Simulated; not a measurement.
HgTe: stiffness from a series of strains

```
CELL_PARAMETERS angstrom
0.00000 3.22350 3.22350
3.22350 0.00000 3.22350
3.22350 3.22350 0.00000
ATOMIC_POSITIONS crystal
Hg 0.00000 0.00000 0.00000
Te 0.75000 0.75000 0.75000
```

Atom numbers follow the list: Hg1, Te2.

The cell is COD entry 1539232, as deposited and not checked against the literature; nothing was relaxed.

Spin–orbit coupling is left out, though it moves levels of the heavy atoms by tenths of an eV or more.

These are results of DFT, LDA, all-electron LAPW, scalar-relativistic, not measurements.

The runs use a Γ-centred 11×11×11 k mesh, Fermi–Dirac smearing of 0.03 eV, basis error target 0.5 meV/atom, no spin polarisation.

The strain is applied along the Cartesian axes of the cell as listed (γ is the engineering shear, twice εxy = εyz = εzx). Fractional coordinates are held (clamped ions).

σ is the change of stress from the unstrained cell, whose pressure is -0.26 GPa (positive in compression); in σ tension is positive, so slopes are stress–strain coefficients at that pressure. In a metal the k mesh adds noise.

Only quantities that a quadratic follows smoothly over the whole series are listed; rougher ones are left out.

```tsv
γ	σxy (GPa)
-0.0300	-1.32
-0.0100	-0.41
0.0000	0.00
0.0100	0.39
0.0200	0.77
0.0300	1.13
```

Fit the series and read off the stiffness at zero strain.

Least-squares fits y = p0 + p1 x + p2 x² to the rows give σxy (GPa): p1 = 40.7, p2 = -110. So C44 (clamped ions) = 41 GPa.

One run, at γ = -0.0200, is withheld. Predict its row.

The fits give -0.86; the run gave -0.85.

Time and hardware: 7 timed runs behind this (inputs of 2 atoms) took 69 to 84 s of wall time each (median 75 s), on one thread of Arm Neoverse V2 or Intel Xeon 6975P-C (Granite Rapids). Launch command: `dft run input.yaml --threads 1 --pin off --max-ram 3072MiB --backend cpu --events-out ev --progress --plain --runs-dir out`. The hosts were shared, so the times are rough. The program was a development build.
